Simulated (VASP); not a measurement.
## LiO: equation of state with PBE

Crystal: LiO.

```
CELL_PARAMETERS angstrom
2.67161 0.00000 0.00000
0.00000 2.67161 0.00000
0.00000 0.00000 2.13188
ATOMIC_POSITIONS crystal
O 0.50000 0.50000 0.50000
Li 0.00000 0.00000 0.00000
```

The cell comes from a database or a generator and needn't be the stable form of this composition.

* Program: VASP 6.6.1
* Task: equation of state
* Functional: PBE
* Potentials or basis: VASP PAW PBE potentials, release 64 (O, Li_sv)
* Cutoff: 520 eV
* k mesh: 10 × 10 × 12
* Occupations: fermi-dirac, width 0.05 eV
* Spin: no spin polarisation
* Further INCAR settings: ALGO = Normal; EDIFF = 1e-07; NBANDS = 12

```yaml
Equilibrium_volume: 7.49 Å³/atom
Bulk_modulus_at_fixed_shape_and_positions: 96 GPa
Pressure_derivative_of_the_bulk_modulus: 4.3
```

Energy against volume, from the lowest point:
```csv
volume (Å³/atom),energy (meV/atom)
7.152,4.92
7.304,1.41
7.456,0.00
7.608,0.51
7.760,2.73
7.912,6.49
8.065,11.61
```

All runs of the series together: 110 s on 1 thread of AMD EPYC 7R43 64-Core Processor (Zen 3) (shared host).

Caveat: the cutoff is under 1.25 times the usual one of these potentials, so pressure, stress and relaxed cells hold a basis-set (Pulay) error; the cell was scaled at fixed shape and fractional positions, which overstates the stiffness of a crystal with free parameters, most of all of layers and chains.
